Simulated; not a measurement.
Several faces are cut from this relaxed crystal of TaRu:

Space group Pm-3m (No. 221). a = 3.174 Å, b = 3.174 Å, c = 3.174 Å, α = 90.00°, β = 90.00°, γ = 90.00°
| atom | site | symmetry | x | y | z |
| --- | --- | --- | --- | --- | --- |
| Ta | 1b | m-3m | 0.5000 | 0.5000 | 0.5000 |
| Ru | 1a | m-3m | 0.0000 | 0.0000 | 0.0000 |

Miller indices refer to the conventional cell, a = 3.174 Å, b = 3.174 Å, c = 3.174 Å, α = 90.00°, β = 90.00°, γ = 90.00°.

Method: DFT PBE, scalar-relativistic, plane waves, PAW. Cutoff 420 eV, Γ-centred meshes, Gaussian smearing of 0.10 eV, no spin polarisation.

All atoms of each slab relax at the bulk's in-plane cell, with a dipole correction; γ is the mean of a slab's two faces. Bonds are neighbours within 10 % of the shortest distances in the bulk.

Task: Order these faces by relaxed surface energy, lowest first.
A. (211), ending in TaRu (8 planes)
B. (100), ending in Ru and Ta (8 planes)

Result: A (2.05 J/m²), B (2.53 J/m²).

Task: What are the details?

Result: 
| face | planes | thickness (Å) | area (Å²) | cut bonds per Å² | γ as cut (J/m²) | γ relaxed (J/m²) |
| --- | --- | --- | --- | --- | --- | --- |
| (100), ending in Ru and Ta | 8 | 11.1 | 10.07 | 0.397 | 3.01 | 2.53 |
| (211), ending in TaRu | 8 | 9.1 | 24.67 | 0.324 | 2.54 | 2.05 |

Faces whose slabs rebuild by over 0.8 Å, distort in their middle or lose their symmetry through the k mesh, and polar cuts of insulators, are left out. Of the terminations computed for a plane the cheapest is shown.

The slabs are thin, so differences under about 0.05 J/m² or 0.1 eV aren't settled, and faces are 1×1 cells, without the reconstructions that some real ones have. Spin-orbit coupling is left out, which matters for the bands of heavy elements.

The order follows the density of bonds that each cut crosses: the fewer, the cheaper the face.

The (211) face is cheaper than (100) both as cut and after relaxation, so the order is set by the cleavage itself. The energy per severed Ta–Ru bond is nearly the same for both faces. Both energies are high because Ta, from group 5, and Ru, from group 8, together fill the d band to about half, where mostly bonding states are occupied and each lost neighbour is costly. The faces also differ in composition, since (211) exposes both elements together while each (100) end exposes only one, so bond density may not be the only cause.

Relaxation lowers both energies substantially, probably through inward movement of the outer planes as the remaining bonds strengthen. Cubic TaRu is the high-temperature parent of a martensitic alloy, so a soft lattice may add to this gain. The comparison doesn't identify the crystal's cheapest face, because the close-packed (110), which cuts fewer nearest-neighbour bonds per area and would be expected to lie lower, is absent.

Wall time of the runs, where recorded: PBE cell relaxation (2 runs, 2 atoms), 3.2 to 9.1 s each; PBE single point (4 runs, 2 to 16 atoms), 1.4 to 46 s each; PBE relaxation (2 runs, 8 to 16 atoms), 2.2 to 5.2 min each. They ran on 2 to 8 threads of Arm Neoverse V1 or Arm Neoverse V2. Launch command of the longest: `dft run input.yaml --threads 8 --pin off --max-ram 15360MiB --backend cpu --events-out ev --progress --plain --runs-dir out`. Each time covers all that its run computed. The hosts were shared, so the times are rough. The program was a development build.
